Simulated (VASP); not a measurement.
# C3N4 (P-43m) in VASP: settings compared

The runs below take C3N4 through relaxation of cell and atoms, atomic charges, with PBEsol, PBE.

Program: VASP 6.6.1. These are calculated values, not measurements. Logs are shortened: lines on timing, memory, paths and dates and some standing lists are left out, and cuts for length are marked.

## Step 1: The undisturbed crystal

Symmetry: P-43m, No. 215, cubic system. Conventional cell: a = 3.457 Å, b = 3.457 Å, c = 3.457 Å, α = 90.00°, β = 90.00°, γ = 90.00°. N (site symmetry 3m) is surrounded by 3 C at 1.49 Å. Around C (site symmetry -42m) lie 4 N at 1.49 Å.

The cell comes from a database or a generator and needn't be the stable form of this composition.

## Step 2: Relaxation of cell and atoms, PBEsol (volume scaled by 1.15)

run.py reads:

```python
from ase.calculators.vasp import Vasp
from ase.filters import FrechetCellFilter
from ase.optimize import BFGS
from ase.spacegroup import crystal

atoms = crystal(
    ['N', 'C'],
    basis=[[0.754313, 0.245687, 0.245687], [0.0, 0.5, 0.0]],
    spacegroup=215,
    setting=1,
    cellpar=[3.62161658, 3.62161658, 3.62161658, 90.0, 90.0, 90.0],
    primitive_cell=True,
)
calc = Vasp(
    directory='calc',
    xc='pbesol',
    pp='PBE',
    setups='recommended',
    prec='Accurate',
    encut=600,
    ediff=1e-06,
    ismear=-1,
    sigma=0.05,
    lreal=False,
    lasph=True,
    nelm=60,
    algo='Fast',
    isif=2,
    lwave=False,
    lcharg=False,
    kpts=[8, 8, 8],
    gamma=True,
)
atoms.calc = calc
opt = BFGS(FrechetCellFilter(atoms), trajectory='relax.traj')
converged = opt.run(fmax=0.02, steps=40)
print('converged:', converged)

print('energy (eV):', atoms.get_potential_energy())
print('free energy (eV):', atoms.get_potential_energy(force_consistent=True))
print('forces (eV/A):')
print(atoms.get_forces())
print('stress (eV/A^3, Voigt):', atoms.get_stress())
print('Fermi level (eV):', calc.get_fermi_level())
print('cell (A, degrees):', atoms.cell.cellpar())
print('volume (A^3):', atoms.get_volume())
print('scaled positions:')
print(atoms.get_scaled_positions())
```

Potentials or basis: VASP PAW PBE potentials, release 64 (N, C).

The run is started by

```console
$ python run.py
```

The log of the run:

```text
Step     Time          Energy          fmax
BFGS:    0 --:--:--      -58.753673        2.094006
BFGS:    1 --:--:--      -58.953245        1.932874
BFGS:    2 --:--:--      -59.647982        1.709647
BFGS:    3 --:--:--      -59.824354        1.469700
BFGS:    4 --:--:--      -59.970796        0.121289
BFGS:    5 --:--:--      -59.973241        0.011181
converged: True
energy (eV): -59.9732412
free energy (eV): -59.9732412
forces (eV/A):
[[-0.00681336  0.00681336  0.00681336]
 [ 0.00681336 -0.00681336  0.00681336]
 [ 0.00681336  0.00681336 -0.00681336]
 [-0.00681336 -0.00681336 -0.00681336]
 [-0.         -0.          0.        ]
 [-0.         -0.          0.        ]
 [-0.         -0.          0.        ]]
stress (eV/A^3, Voigt): [-0.00077678 -0.00077678 -0.00077678 -0.          0.         -0.        ]
Fermi level (eV): 10.74940898
cell (A, degrees): [ 3.43143925  3.43143925  3.43143925 90.         90.         90.        ]
volume (A^3): 40.4044262138615
scaled positions:
[[7.53975311e-01 2.46024689e-01 2.46024689e-01]
 [2.46024689e-01 7.53975311e-01 2.46024689e-01]
 [2.46024689e-01 2.46024689e-01 7.53975311e-01]
 [7.53975311e-01 7.53975311e-01 7.53975311e-01]
 [6.01999875e-19 5.00000000e-01 2.03691430e-20]
 [2.85656962e-19 3.25372747e-19 5.00000000e-01]
 [5.00000000e-01 3.18497997e-20 0.00000000e+00]]
```

OUTCAR:

```text
ENCUT = 600.000000
   EDIFF = 1.00e-06
   GGA = PS
   PREC = Accurate
   ISIF = 2
   ISMEAR = -1
   NELM = 60
   LASPH = .TRUE.
   LREAL = .FALSE.

 ion  position               nearest neighbor table
   1  0.754  0.246  0.246-   6 1.48   5 1.48   7 1.48
   2  0.246  0.754  0.246-   5 1.48   6 1.48   7 1.48
   3  0.246  0.246  0.754-   5 1.48   6 1.48   7 1.48
   4  0.754  0.754  0.754-   6 1.48   5 1.48   7 1.48
   5  0.000  0.500  0.000-   2 1.48   3 1.48   1 1.48   4 1.48
   6  0.000  0.000  0.500-   1 1.48   2 1.48   3 1.48   4 1.48
   7  0.500  0.000  0.000-   1 1.48   2 1.48   3 1.48   4 1.48

  LATTYP: Found a simple cubic cell.
 ALAT       =     3.4314392500

  Lattice vectors:

 A1 = (   3.4314392500,   0.0000000000,   0.0000000000)
 A2 = (   0.0000000000,   3.4314392500,  -0.0000000000)
 A3 = (   0.0000000000,   0.0000000000,   3.4314392500)

Analysis of symmetry for initial positions (statically):
=====================================================================
 Subroutine PRICEL returns:
 Original cell was already a primitive cell.

 Routine SETGRP: Setting up the symmetry group for a
 simple cubic supercell.

 Subroutine GETGRP returns: Found 24 space group operations
 (whereof 24 operations were pure point group operations)
 out of a pool of 48 trial point group operations.

The static configuration has the point symmetry T_d .

Analysis of symmetry for dynamics (positions and initial velocities):
=====================================================================
 Subroutine PRICEL returns:
 Original cell was already a primitive cell.

 Routine SETGRP: Setting up the symmetry group for a
 simple cubic supercell.

 Subroutine GETGRP returns: Found 24 space group operations
 (whereof 24 operations were pure point group operations)
 out of a pool of 48 trial point group operations.

The dynamic configuration has the point symmetry T_d .

 Subroutine INISYM returns: Found 24 space group operations
 (whereof 24 operations are pure point group operations),
 and found     1 'primitive' translations

----------------------------------------------------------------------------------------

                                     Primitive cell

  volume of cell :      40.4044

  direct lattice vectors                    reciprocal lattice vectors
     3.431439250  0.000000000  0.000000000     0.291422907  0.000000000  0.000000000
     0.000000000  3.431439250 -0.000000000     0.000000000  0.291422907 -0.000000000
     0.000000000  0.000000000  3.431439250     0.000000000  0.000000000  0.291422907

  length of vectors
     3.431439250  3.431439250  3.431439250     0.291422907  0.291422907  0.291422907

  position of ions in fractional coordinates (direct lattice)
     0.753975311  0.246024689  0.246024689
     0.246024689  0.753975311  0.246024689
     0.246024689  0.246024689  0.753975311
     0.753975311  0.753975311  0.753975311
     0.000000000  0.500000000  0.000000000
     0.000000000  0.000000000  0.500000000
     0.500000000  0.000000000  0.000000000

  ion indices of the primitive-cell ions
   primitive index   ion index
                 1           1
                 2           2
                 3           3
                 4           4
                 5           5
                 6           6
                 7           7

----------------------------------------------------------------------------------------

 KPOINTS: KPOINTS created by Atomic Simulation Env

Automatic generation of k-mesh.
 Grid dimensions read from file:
 generate k-points for:    8    8    8

 Generating k-lattice:

  Cartesian coordinates                     Fractional coordinates (reciprocal lattice)
     0.036427863  0.000000000  0.000000000     0.125000000  0.000000000  0.000000000
     0.000000000  0.036427863 -0.000000000     0.000000000  0.125000000  0.000000000
     0.000000000  0.000000000  0.036427863     0.000000000  0.000000000  0.125000000

  Length of vectors
     0.036427863  0.036427863  0.036427863

  Shift w.r.t. Gamma in fractional coordinates (k-lattice)
     0.000000000  0.000000000  0.000000000

 Subroutine IBZKPT returns following result:
 ===========================================

 Found     35 irreducible k-points:

 Following reciprocal coordinates:
            Coordinates               Weight
  0.000000  0.000000  0.000000      1.000000
  0.125000  0.000000  0.000000      6.000000
  0.250000  0.000000  0.000000      6.000000
  0.375000  0.000000  0.000000      6.000000
  0.500000  0.000000  0.000000      3.000000
  0.125000  0.125000  0.000000     12.000000
[... 16 lines left out ...]
  0.375000  0.375000  0.125000     24.000000
  0.500000  0.375000  0.125000     24.000000
 [... further k-points ...]
   k-points           NKPTS =     35   k-points in BZ     NKDIM =     35   number of bands    NBANDS=     20
   number of dos      NEDOS =    301   number of ions     NIONS =      7
   total plane-waves  NPLWV =  21952
   dimension x,y,z NGX =    28 NGY =   28 NGZ =   28
   dimension x,y,z NGXF=    56 NGYF=   56 NGZF=   56
   ions per type =               4   3
   NGX,Y,Z   is equivalent  to a cutoff of  13.57, 13.57, 13.57 a.u.
   NGXF,Y,Z  is equivalent  to a cutoff of  27.13, 27.13, 27.13 a.u.
 SYSTEM =  unknown system
   PREC   = accura    normal or accurate (medium, high low for compatibility)
   ISTART =      0    job   : 0-new  1-cont  2-samecut
   ICHARG =      2    charge: 1-file 2-atom 10-const
   ISPIN  =      1    spin polarized calculation?
   LNONCOLLINEAR =      F non collinear calculations
   LSORBIT =      F    spin-orbit coupling
   LASPH  =      T    aspherical Exc in radial PAW
   ENCUT  =  600.0 eV  44.10 Ry    6.64 a.u.   6.85  6.85  6.85*2*pi/ulx,y,z
   NELM   =     60;   NELMIN=  2; NELMDL=  0     # of ELM steps
   EDIFF  = 0.1E-05   stopping-criterion for ELM
   LREAL  =      F    real-space projection
[... 7 lines left out ...]
   TEBEG  =    0.0;   TEEND  =   0.0 temperature during run
   PSTRESS=    0.0 pullay stress
   NELECT =      32.0000    total number of electrons
   NUPDOWN=      -1.0000    fix difference up-down
   EMIN   =  10.00;   EMAX   =-10.00  energy-range for DOS
   EFERMI =   0.00;   METHOD = LEGACY
   ISMEAR =    -1;   SIGMA  =   0.05  broadening in eV -4-tet -1-fermi 0-gaus
   EFERMI_NEDOS =   21; number of points for ismear=-14 and -15
   IALGO  =     68    algorithm
   IMIX   =      4    mixing-type and parameters
     AMIX     =   0.40;   BMIX     =  1.00
     AMIX_MAG =   1.60;   BMIX_MAG =  1.00
  volume/ion in A,a.u.               =       5.77        38.95
  Fermi-wavevector in a.u.,A,eV,Ry     =   1.514660  2.862292 31.214420  2.294195
  Thomas-Fermi vector in A             =   2.624288
   LORBIT       =      0    0 simple, 1 ext, 2 COOP (PROOUT), +10 PAW based schemes
   GGA     = PS    functional components
   LHFCALC =     F    Hartree Fock is set to
   AEXX    =    0.0000 exact exchange contribution
   IVDW    =     0    specifies the selected vdW correction
   LEPSILON=     F    determine dielectric tensor
   LRPA    =     F    only Hartree local field effects (RPA)
 non-spin polarized calculation
 RMM-DIIS sequential band-by-band and
  energy-cutoff  :      600.00
  volume of cell :       40.40
 maximum number of plane-waves:      1376
 NGX is ok and might be reduce to    28
   NGX = 13   NGY = 13   NGZ = 13

 number of electron      32.0000000 magnetization

 Free energy of the ion-electron system (eV)
  ---------------------------------------------------
  ext. energy  EPLUGINS =         0.00000000
  ---------------------------------------------------
  free energy    TOTEN  =       -59.97324120 eV

  energy without entropy =      -59.97324120  energy(sigma->0) =      -59.97324120

 E-fermi :  10.7494     XC(G=0): -13.4752

 val. band max:        9.6857662392   @ k =   0.0000   0.0000   0.0000
 cond. band min:      12.1019662886   @ k =   0.0000   0.0000   0.0000
 fundamental gap:      2.4162000494
 Fermi energy:        10.7494089779

 k-point     1 :       0.0000    0.0000    0.0000
  band No.  band energies     occupation
      1     -15.3122      2.00000
      2      -7.6523      2.00000
      3      -7.6523      2.00000
      4      -7.6523      2.00000
      5      -5.5825      2.00000
      6      -5.5825      2.00000
[... 541 lines left out ...]
     19      16.3507      0.00000
     20      17.8472      0.00000

 [... further k-points ...]
[... 5 lines left out ...]
  --------------------------------------------------------------------------------------
  -------------------------------------------------------------------------------------
  Total        0.0313853      0.0313853      0.0313853     -0.0000000      0.0000000     -0.0000000
  in kB        1.2445376      1.2445376      1.2445376     -0.0000000      0.0000000     -0.0000000
  external PRESSURE =       1.2445376 kB  Pullay stress =       0.0000000 kB

 VOLUME and BASIS-vectors are now :
 -----------------------------------------------------------------------------
  energy-cutoff  :      600.00
  volume of cell :       40.40
      direct lattice vectors                 reciprocal lattice vectors
     3.431439250  0.000000000  0.000000000     0.291422907  0.000000000  0.000000000
     0.000000000  3.431439250 -0.000000000     0.000000000  0.291422907 -0.000000000
     0.000000000  0.000000000  3.431439250     0.000000000  0.000000000  0.291422907

 POSITION                                       TOTAL-FORCE (eV/Angst)
 -----------------------------------------------------------------------------------
      2.58722      0.84422      0.84422        -0.006813      0.006813      0.006813
      0.84422      2.58722      0.84422         0.006813     -0.006813      0.006813
      0.84422      0.84422      2.58722         0.006813      0.006813     -0.006813
      2.58722      2.58722      2.58722        -0.006813     -0.006813     -0.006813
      0.00000      1.71572     -0.00000        -0.000000     -0.000000      0.000000
      0.00000      0.00000      1.71572        -0.000000     -0.000000      0.000000
      1.71572      0.00000      0.00000        -0.000000     -0.000000      0.000000
 -----------------------------------------------------------------------------------
    total drift:                               -0.000000     -0.000000     -0.000000

  FREE ENERGIE OF THE ION-ELECTRON SYSTEM (eV)
  ---------------------------------------------------
  free  energy   TOTEN  =       -59.9732411980 eV

  energy  without entropy=      -59.9732411980  energy(sigma->0) =      -59.97324120
```

INCAR:

```text
ENCUT = 600.000000
SIGMA = 0.050000
EDIFF = 1.00e-06
ALGO = Fast
GGA = PS
PREC = Accurate
ISIF = 2
ISMEAR = -1
NELM = 60
LASPH = .TRUE.
LCHARG = .FALSE.
LWAVE = .FALSE.
LREAL = .FALSE.
```

Run time: 3 min. Hardware: 1 thread of Intel Xeon 6975P-C (Granite Rapids), shared host; peak memory 0.15 GiB.

What came out:

* Free energy: -59.9732 eV
* Relaxed volume: 5.77 Å³/atom
* Relaxed cell: a = 3.431 Å, b = 3.431 Å, c = 3.431 Å, α = 90.00°, β = 90.00°, γ = 90.00°
* Space group after relaxing (to 0.05 Å): P-43m (No. 215)
* Energy gained by relaxing: 174.2 meV/atom
* Ionic steps: 6
* Pressure after relaxing: 0.1 GPa
* Largest force after relaxing: 0.012 eV/Å
* Band gap on the k mesh: 2.42 eV, direct

Forces in eV/Å, atoms in the order of the input:
```
N   -0.007  0.007  0.007
N    0.007 -0.007  0.007
N    0.007  0.007 -0.007
N   -0.007 -0.007 -0.007
C    0.000  0.000  0.000
C    0.000  0.000  0.000
C    0.000  0.000  0.000
```

The path:
```tsv
step	energy change (eV)	largest force (eV/Å)	pressure (GPa)	volume (Å³)
1	0.0000	0.7199	-49.44	47.50
2	-0.1996	0.3123	-46.22	46.90
3	-0.8943	1.7667	-18.72	43.04
4	-1.0707	1.5342	-8.80	41.76
5	-1.2171	0.1282	1.85	40.26
6	-1.2196	0.0118	0.12	40.40
```

Final structure:
```
CELL_PARAMETERS angstrom
3.43144 0.00000 0.00000
0.00000 3.43144 0.00000
0.00000 0.00000 3.43144
ATOMIC_POSITIONS crystal
N 0.75398 0.24602 0.24602
N 0.24602 0.75398 0.24602
N 0.24602 0.24602 0.75398
N 0.75398 0.75398 0.75398
C 0.00000 0.50000 0.00000
C 0.00000 0.00000 0.50000
C 0.50000 0.00000 0.00000
```

Levels at points of the mesh, in eV from the valence-band top:
```
           k point  band 13  band 14  band 15  band 16  band 17  band 18  band 19  band 20
(0.00, 0.00, 0.00)    -6.54     0.00     0.00     0.00     2.42     2.42     2.42     5.28
(0.50, 0.00, 0.00)    -4.28    -3.81    -1.43    -1.43     3.12     5.75     8.42     8.63
(0.50, 0.50, 0.00)    -5.10    -4.46    -0.83    -0.83     6.03     6.03     8.08     8.57
(0.50, 0.50, 0.50)    -5.71    -0.25    -0.25    -0.25     6.00     6.00     6.03     6.59
```

Caveat: the PAW data sets were made with another functional, which shifts forces and pressure a little.

## Step 3: Atomic charges, PBE (atoms moved at random, drawn with an rms of 0.02 Å)

INCAR reads:

```
ALGO = Normal ; EDIFF = 1E-7
ENCUT = 400 ; GGA = PE
ISIF = 2 ; ISMEAR = -1
LASPH = True ; LCHARG = True
LELF = True ; LORBIT = 11
LREAL = False ; LVHAR = True
LWAVE = False ; NELM = 100
PREC = Accurate ; SIGMA = 0.1
```

KPOINTS reads:

```
k-points
0
Monkhorst-Pack
  8 8 8
```

POSCAR reads:

```
C3N4
1.0
    3.4567650000      0.0000000000      0.0000000000
    0.0000000000      3.4567650000      0.0000000000
    0.0000000000      0.0000000000      3.4567650000
N C
4 3
Direct
    0.7560920000      0.2416920000      0.2423290000
    0.2451950000      0.7594810000      0.2482230000
    0.7514360000      0.7556410000      0.7490120000
    0.2551160000      0.2469000000      0.7531210000
    0.0019780000      0.4985320000     -0.0010460000
    0.4999300000     -0.0005420000      0.0025260000
    0.0051440000      0.0001680000      0.4986120000
```

Potentials or basis: VASP PAW PBE potentials, release 64 (N, C).

The run is started by

```console
$ cat potpaw_PBE.64/N/POTCAR potpaw_PBE.64/C/POTCAR > POTCAR
$ mpirun -np 1 vasp_std > vasp.out
```

Run time: 62 s. Hardware: 1 thread of Intel Xeon 6975P-C (Granite Rapids), shared host; peak memory 0.22 GiB.

These settings aren't checked as converged (typed here: shifted = yes; ENCUT = 400): the numbers below hold their error.

Results:

| Property | Result |
| --- | --- |
| Free energy | -56.0667 eV |
| Largest force | 1.012 eV/Å |
| Valence electrons inside the program's atomic spheres | N 3.87, 3.84, 3.85; C 2.40, 2.44, 2.43 |

Caveat: the cutoff is under 1.25 times the usual one of these potentials, so pressure, stress and relaxed cells hold a basis-set (Pulay) error.

## Step 4: The reference run

An earlier run on the cell as given: functional PBE; potentials or basis VASP PAW PBE potentials, release 64 (N, C); cutoff 520 eV; k mesh 8 × 8 × 8; occupations fermi-dirac, width 0.05 eV; no spin polarisation.

- Pressure: -0.2 GPa
- Band gap on the k mesh: 2.50 eV, direct
